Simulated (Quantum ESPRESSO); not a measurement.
# TlCl under changes of volume

One of the cells (28.179 Å³/atom); the others are scaled copies at fixed shape and fractional positions:

```
Tl Cl
1.0
     3.83400    0.00000    0.00000
     0.00000    3.83400    0.00000
     0.00000    0.00000    3.83400
Tl Cl
1 1
Direct
  0.00000 0.00000 0.00000
  0.50000 0.50000 0.50000
```

| Item | Value |
| --- | --- |
| Program | Quantum ESPRESSO 7.5 |
| Functional | PBE |
| Potentials or basis | SSSP 1.3 efficiency PBE |
| Cutoff | 748 eV |
| Density cutoff | 5987 eV |
| k mesh | 7 × 7 × 7 |
| Occupations | fermi-dirac, width 0.05 eV |
| Spin | no spin polarisation |

```tsv
volume (Å³/atom)	energy over the lowest point (meV/atom)	pressure (GPa)	gap on the mesh (eV)
26.488	28.74	3.1	2.46
27.052	18.50	2.3	2.49
27.615	10.77	1.6	2.52
28.179	5.29	1.1	2.54
28.743	1.79	0.5	2.57
29.306	?	?	?
29.870	0.00	-0.4	2.62
```

**Question.** What does the run at 29.306 Å³/atom give?

**Answer.** Energy over the lowest point 0.11 meV/atom; pressure 0.0 GPa; gap on the mesh 2.59 eV.

Worked out: A Birch-Murnaghan fit of order 3 (a polynomial in V^(-2/3)) to the other rows has its minimum at 29.62 Å³/atom with B0 = V·E''(V) = 22 GPa and B' = 4.8. It gives 0.10 meV/atom at 29.306 Å³/atom, against the run's 0.11, and -dE/dV = 0.2 GPa, against 0.0. A straight line through the other rows of the gap, of slope 1.32 eV per unit of ln V (its deformation potential), gives 2.59 eV, against the run's 2.59.

Energies are extrapolated to zero smearing.

Caveats: spin-orbit coupling is left out, which as a rule narrows the gap of such compounds by several tenths of an eV; an odd mesh through Γ misses points on the zone boundary, where band edges often lie.

Timing: 7 timed runs behind this (PBE single point; inputs of 2 atoms) needed 24 to 28 s of wall time each (median 27 s), on one thread of Arm Neoverse V1. Launch command: `OMP_NUM_THREADS=1 pw.x -in pw.in > pw.out`. The hosts were shared, so the times are rough.
